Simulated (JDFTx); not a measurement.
# AlP (F-43m) in JDFTx: notebook

One crystal, AlP, is run at these levels: r2SCAN, HLE16; tasks: single point.

Everything below comes from runs of JDFTx 1.7.0 (patched build). Logs are shortened: lines on timing, memory, paths and dates and some standing lists are left out, and cuts for length are marked. The log counts tension as positive stress, the text compression.

**Measured values to compare with.**

A printed reference work, data compilation reports, for a bulk crystal of AlP at 4.2 K: band gap 2.505 eV (indirect).

How close the calculation comes is told below.

### 1 Starting point

Symmetry: F-43m, No. 216, cubic system. The conventional cell has a = 5.451 Å, b = 5.451 Å, c = 5.451 Å, α = 90.00°, β = 90.00°, γ = 90.00°. P (site symmetry -43m) is surrounded by 4 Al at 2.36 Å. Al (site symmetry -43m) has 4 P at 2.36 Å as nearest neighbours.

### 2 Single point, r2SCAN

AlP.in

```
lattice \
    0.0000000000     2.7255000000     2.7255000000 \
    2.7255000000     0.0000000000     2.7255000000 \
    2.7255000000     2.7255000000     0.0000000000
latt-scale 1.889726124626 1.889726124626 1.889726124626
coords-type Lattice
ion P      0.7500000000     0.7500000000     0.7500000000 1
ion Al     0.0000000000     0.0000000000     0.0000000000 1

ion-species pseudo/P.upf
ion-species pseudo/Al.upf
elec-cutoff 40 320
elec-ex-corr mgga-x-r2scan mgga-c-r2scan
kpoint-folding 8 8 8
elec-smearing Fermi 0.0018374661
elec-n-bands 14
electronic-SCF nIterations 100 energyDiffThreshold 1e-09
electronic-minimize nIterations 30 energyDiffThreshold 1e-7
converge-empty-states yes
forces-output-coords Cartesian

dump-name run.$VAR
dump End Ecomponents EigStats BandEigs Kpoints Forces Stress ElecDensity KEdensity
```

Potentials or basis: SG15-PBE-1.2.

Launch:

```sh
$ jdftx -c 1 -i AlP.in -o AlP.out
```

What it wrote:

```text
*************** JDFTx 1.7.0 (patched build) ***************

Input parsed successfully to the following command list (including defaults):
[... the input with its defaults ...]

---------- Setting up symmetries ----------

Found 48 point-group symmetries of the bravais lattice
Found 24 space-group symmetries with basis
Applied RMS atom displacement 0 bohrs to make symmetries exact.

---------- Initializing the Grid ----------
R =
[            0      5.15045      5.15045  ]
[      5.15045            0      5.15045  ]
[      5.15045      5.15045            0  ]
unit cell volume = 273.253
G =
[  -0.609965   0.609965   0.609965  ]
[   0.609965  -0.609965   0.609965  ]
[   0.609965   0.609965  -0.609965  ]
Minimum fftbox size, Smin = [  60  60  60  ]
Chosen fftbox size, S = [  60  60  60  ]

---------- Initializing tighter grid for wavefunction operations ----------
R =
[            0      5.15045      5.15045  ]
[      5.15045            0      5.15045  ]
[      5.15045      5.15045            0  ]
unit cell volume = 273.253
G =
[  -0.609965   0.609965   0.609965  ]
[   0.609965  -0.609965   0.609965  ]
[   0.609965   0.609965  -0.609965  ]
Minimum fftbox size, Smin = [  44  44  44  ]
Chosen fftbox size, S = [  48  48  48  ]

---------- Exchange Correlation functional ----------
Initialized LibXC exchange functional 'Re-regularized SCAN exchange by Furness et al'
Initialized LibXC correlation functional 'Re-regularized SCAN correlation by Furness et al'

---------- Setting up pseudopotentials ----------
Width of ionic core gaussian charges (only for fluid interactions / plotting) set to 0

Reading pseudopotential file 'pseudo/P.upf':
  'P' pseudopotential, 'PBE' functional
  Generated using ONCVPSP code by D. R. Hamann
  5 valence electrons, 0 orbitals, 4 projectors, 602 radial grid points, with lMax = 1
  Core radius for overlap checks: 1.79 bohrs.

Reading pseudopotential file 'pseudo/Al.upf':
  'Al' pseudopotential, 'PBE' functional
  Generated using ONCVPSP code by D. R. Hamann
  11 valence electrons, 0 orbitals, 4 projectors, 602 radial grid points, with lMax = 1
  Core radius for overlap checks: 2.11 bohrs.

Initialized 2 species with 2 total atoms.

Folded 1 k-points by 8x8x8 to 512 k-points.

---------- Setting up k-points, bands, fillings ----------
Adding inversion symmetry to k-mesh for non-inversion-symmetric unit cell.
Reduced to 29 k-points under symmetry.
Computing the number of bands and number of electrons
Calculating initial fillings.
nElectrons:  16.000000   nBands: 14   nStates: 29

----- Setting up reduced wavefunction bases (one per k-point) -----
average nbasis = 3300.439 , ideal nbasis = 3301.788

---------- Setting up ewald sum ----------
Optimum gaussian width for ewald sums = 2.339245 bohr.
Real space sum over 1331 unit cells with max indices [  5  5  5  ]
Reciprocal space sum over 2197 terms with max indices [  6  6  6  ]

---------- Allocating electronic variables ----------
Initializing wave functions:  (No orbitals for LCAO)  bandwidth-limited random numbers

Setting the auxilliary hamiltonian equal to the subspace hamiltonian.

-------- Electronic minimization -----------
Will mix electronic and kinetic density at each iteration.
	FillingsUpdate:  mu: +0.760929519  nElectrons: 16.000000
	FillingsUpdate:  mu: -0.299601428  nElectrons: 16.000000
SCF: Cycle:  0   F: -64.395159228509414   dF: -3.277e+01   |Residual|: 6.884e+00   |deigs|: 2.699e+00
	FillingsUpdate:  mu: -0.200000000  nElectrons: 16.000000
SCF: Cycle:  1   F: -71.377572826982643   dF: -6.982e+00   |Residual|: 1.231e+01   |deigs|: 2.439e-01
	FillingsUpdate:  mu: -0.721675929  nElectrons: 16.000000
SCF: Cycle:  2   F: -63.600388570486793   dF: +7.777e+00   |Residual|: 2.384e+01   |deigs|: 6.876e-01
	FillingsUpdate:  mu: +0.237170618  nElectrons: 16.000000
SCF: Cycle:  3   F: -75.657988029964173   dF: -1.206e+01   |Residual|: 3.839e+00   |deigs|: 2.219e+00
	FillingsUpdate:  mu: +0.240300179  nElectrons: 16.000000
SCF: Cycle:  4   F: -75.806062031638660   dF: -1.481e-01   |Residual|: 2.953e+00   |deigs|: 4.417e-02
	FillingsUpdate:  mu: +0.266359845  nElectrons: 16.000000
SCF: Cycle:  5   F: -75.867759584687079   dF: -6.170e-02   |Residual|: 1.694e+00   |deigs|: 4.662e-02
	FillingsUpdate:  mu: +0.274521888  nElectrons: 16.000000
SCF: Cycle:  6   F: -75.891557101883279   dF: -2.380e-02   |Residual|: 5.762e-01   |deigs|: 9.383e-02
	FillingsUpdate:  mu: +0.266746250  nElectrons: 16.000000
SCF: Cycle:  7   F: -75.897154616270086   dF: -5.598e-03   |Residual|: 2.115e-01   |deigs|: 3.678e-02
	FillingsUpdate:  mu: +0.261733315  nElectrons: 16.000000
SCF: Cycle:  8   F: -75.898768740468299   dF: -1.614e-03   |Residual|: 8.766e-02   |deigs|: 3.781e-02
	FillingsUpdate:  mu: +0.263191337  nElectrons: 16.000000
SCF: Cycle:  9   F: -75.899071523477573   dF: -3.028e-04   |Residual|: 1.192e-01   |deigs|: 1.788e-02
	FillingsUpdate:  mu: +0.262123333  nElectrons: 16.000000
SCF: Cycle: 10   F: -75.899228482601899   dF: -1.570e-04   |Residual|: 8.640e-02   |deigs|: 2.806e-03
	FillingsUpdate:  mu: +0.261785624  nElectrons: 16.000000
SCF: Cycle: 11   F: -75.899364232620528   dF: -1.358e-04   |Residual|: 1.994e-02   |deigs|: 5.264e-03
	FillingsUpdate:  mu: +0.261681604  nElectrons: 16.000000
SCF: Cycle: 12   F: -75.899369789457452   dF: -5.557e-06   |Residual|: 8.162e-04   |deigs|: 7.643e-04
	FillingsUpdate:  mu: +0.261733920  nElectrons: 16.000000
SCF: Cycle: 13   F: -75.899370022447187   dF: -2.330e-07   |Residual|: 4.048e-04   |deigs|: 1.225e-04
	FillingsUpdate:  mu: +0.261722460  nElectrons: 16.000000
SCF: Cycle: 14   F: -75.899370103733389   dF: -8.129e-08   |Residual|: 1.562e-04   |deigs|: 2.761e-05
	FillingsUpdate:  mu: +0.261724288  nElectrons: 16.000000
SCF: Cycle: 15   F: -75.899370116583498   dF: -1.285e-08   |Residual|: 4.681e-05   |deigs|: 5.877e-06
	FillingsUpdate:  mu: +0.261726908  nElectrons: 16.000000
SCF: Cycle: 16   F: -75.899370119748880   dF: -3.165e-09   |Residual|: 1.069e-04   |deigs|: 7.896e-06
	FillingsUpdate:  mu: +0.261728512  nElectrons: 16.000000
SCF: Cycle: 17   F: -75.899370120792113   dF: -1.043e-09   |Residual|: 4.287e-05   |deigs|: 2.988e-06
	FillingsUpdate:  mu: +0.261728808  nElectrons: 16.000000
SCF: Cycle: 18   F: -75.899370121040818   dF: -2.487e-10   |Residual|: 1.023e-05   |deigs|: 1.639e-06
	FillingsUpdate:  mu: +0.261729026  nElectrons: 16.000000
SCF: Cycle: 19   F: -75.899370121146276   dF: -1.055e-10   |Residual|: 8.352e-06   |deigs|: 6.436e-07
SCF: Converged (|Delta E|<1.000000e-09 for 2 iters).

Setting wave functions to eigenvectors of Hamiltonian
Converging empty states (this may take a while): |deigs|: 1.087e-04

# Stress tensor in Cartesian coordinates [Eh/a0^3]:
[ -6.77143e-05            0            0  ]
[            0 -6.77143e-05            0  ]
[            0            0 -6.77143e-05  ]

# Ionic positions in lattice coordinates:
ion P   0.750000000000000   0.750000000000000   0.750000000000000 1
ion Al   0.000000000000000   0.000000000000000   0.000000000000000 1

# Forces in Cartesian coordinates:
force P  -0.000000000000000  -0.000000000000000   0.000000000000000 1
force Al  -0.000000000000000  -0.000000000000000   0.000000000000000 1

# Energy components:
   Eewald =      -36.7736330038295236
       EH =       22.6498220937841275
     Eloc =      -70.5851073334029167
      Enl =      -13.7247845675138667
      Exc =       -9.5895769552647891
       KE =       32.1239096450880197
-------------------------------------
     Etot =      -75.8993701211389435
       TS =        0.0000000000073335
-------------------------------------
        F =      -75.8993701211462763

IonicMinimize: Iter:   0  F: -75.899370121146276  |grad|_K:  1.775e-35
IonicMinimize: Converged (|grad|_K<1.000000e-04).

Dumping 'run.eigStats' ...
	eMin: -3.675254 at state 1 ( [ +0.000000 +0.000000 +0.125000 ] spin 0 )
	HOMO: +0.226841 at state 0 ( [ +0.000000 +0.000000 +0.000000 ] spin 0 )
	mu  : +0.261729
	LUMO: +0.295899 at state 20 ( [ +0.000000 +0.500000 +0.500000 ] spin 0 )
	eMax: +0.701022 at state 20 ( [ +0.000000 +0.500000 +0.500000 ] spin 0 )
	HOMO-LUMO gap: +0.069058
	Optical gap  : +0.142702 at state 0 ( [ +0.000000 +0.000000 +0.000000 ] spin 0 )
Done!
[note: mu as printed may lie anywhere between the filled and the empty levels]
```

Wall time 7.7 min (1 thread of Arm Neoverse V1, shared host); peak memory 0.18 GiB.

Results:

| Item | Value |
| --- | --- |
| Free energy | -2065.3271 eV |
| Pressure | 2.0 GPa |
| Band gap on the k mesh | 1.88 eV, indirect (least direct gap 3.88 eV) |

Caveat: the potentials were made for another functional, which shifts forces and pressure.

### 3 Single point, HLE16

AlP.in, as its differences from that of step 2:

```diff
@@ -11,7 +11,7 @@
 ion-species pseudo/Al.upf
-elec-cutoff 40 320
-elec-ex-corr mgga-x-r2scan mgga-c-r2scan
+elec-cutoff 22 176
+elec-ex-corr gga-hle16
 kpoint-folding 8 8 8
 elec-smearing Fermi 0.0018374661
-elec-n-bands 14
+elec-n-bands 9
 electronic-SCF nIterations 100 energyDiffThreshold 1e-09
@@ -22,2 +22,2 @@
 dump-name run.$VAR
-dump End Ecomponents EigStats BandEigs Kpoints Forces Stress ElecDensity KEdensity
+dump End Ecomponents EigStats BandEigs Kpoints Forces Stress ElecDensity
```

Potentials or basis: PseudoDojo-SR-PBE-0.5-standard.

Launch:

```sh
$ jdftx -c 1 -i AlP.in -o AlP.out
```

Run time: 22 s. Hardware: 1 thread of Arm Neoverse V1, shared host; peak memory 0.11 GiB.

It converged, with:

| Property | Result |
| --- | --- |
| Free energy | -250.6799 eV |
| Pressure | -10.9 GPa |
| Band gap on the k mesh | 2.64 eV, indirect (least direct gap 3.88 eV) |
| Loewdin charges | P -0.46; Al +0.54 e |

Levels at points of the mesh, in eV from the valence-band top:
| k point | band 1 | band 2 | band 3 | band 4 | band 5 | band 6 |
| --- | --- | --- | --- | --- | --- | --- |
| (0.00, 0.00, 0.00) | -11.35 | 0.00 | 0.00 | 0.00 | 3.88 | 4.92 |
| (0.00, 0.00, 0.50) | -9.81 | -5.14 | -0.73 | -0.73 | 3.36 | 5.34 |
| (0.00, 0.50, 0.50) | -9.19 | -5.07 | -1.94 | -1.94 | 2.64 | 3.17 |

Caveat: the potentials were made for a functional far from this one; the empty levels aren't tightly converged; the potentials were made for another functional, which shifts forces and pressure.

### 4 Against experiment

Step 2. A measured gap of AlP is 2.505 eV (indirect; 4.2 K; a printed reference work, data compilation); the calculated 1.88 eV misses it by -0.63 eV. The value is that of r2SCAN on a finite k mesh, which can miss the band edges, without temperature or zero-point motion.
